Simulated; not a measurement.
TaF3:

```xyz
4
Lattice="3.9012 0.0000 0.0000 0.0000 3.9012 0.0000 0.0000 0.0000 3.9012" Properties=species:S:1:pos:R:3 pbc="T T T"
Ta    0.0000    0.0000    0.0000
F     0.0000    0.0000    1.9506
F     0.0000    1.9506    0.0000
F     1.9506    0.0000    0.0000
```

* Program: an electronic-structure code
* Task: relaxation of cell and atoms
* Functional: BLYP
* Dispersion: D4
* Potentials or basis: built-in PAW
* Cutoff: 420 eV (not typed: the program's choice for these potentials)
* k mesh: 7 × 7 × 7
* Occupations: fermi-dirac, width 0.05 eV
* Spin: no spin polarisation

At the start: volume 14.84 Å³/atom.

Question: How do energy, volume and symmetry change on relaxing?

Answer: It ends after 10 steps and the volume is 17.77 Å³/atom (+19.7 %); space group Pm-3m (No. 221, to 0.05 Å).

The path:
```csv
step,energy change (eV),largest force (eV/Å),volume (Å³)
1,0.0000,0.0000,59.37
2,-0.7248,0.0000,68.46
3,-0.7270,0.0000,69.24
4,-0.7266,0.0000,69.38
5,-0.8396,0.0000,69.38
6,-0.8463,0.0000,70.69
7,-0.8452,0.0000,71.01
8,-0.8531,0.0000,71.01
9,-0.8529,0.0000,71.07
10,-0.8530,0.0000,71.07
```

Final structure:
```yaml
crystal:
  lattice:
    - [4.14209, 0.00000, 0.00000]
    - [0.00000, 4.14209, 0.00000]
    - [0.00000, 0.00000, 4.14209]
  atoms:
    - { symbol: Ta, position: [0.00000, 0.00000, 0.00000] }
    - { symbol: F, position: [0.00000, 0.00000, 0.50000] }
    - { symbol: F, position: [0.00000, 0.50000, 0.00000] }
    - { symbol: F, position: [0.50000, 0.00000, 0.00000] }
```

Caveat: the volume moved by over 15 %; the plane-wave basis is chosen anew once the cell has moved, so the energies of steps on either side of that aren't comparable; the pressure holds a Pulay correction of +0.7 GPa for the finite cutoff; the volume moved by +20 % from the deposited cell, more than functionals usually miss; pairwise dispersion overbinds metals, which lowers pressure and volume; the PAW data sets come from PBE, with cores solved anew for the run's functional, which leaves a small shift of forces and pressure.

A run of the BLYP+D4 cell relaxation behind this (4 atoms in its input) needed 16 s of wall time on one thread of Intel Xeon at 2.3 GHz, with a peak memory of 0.37 GiB. Command: `dft run input.yaml --threads 1 --pin off --max-ram 3584MiB --backend cpu --events-out ev --progress --plain --runs-dir out`. The host was shared, and the program was a development build.
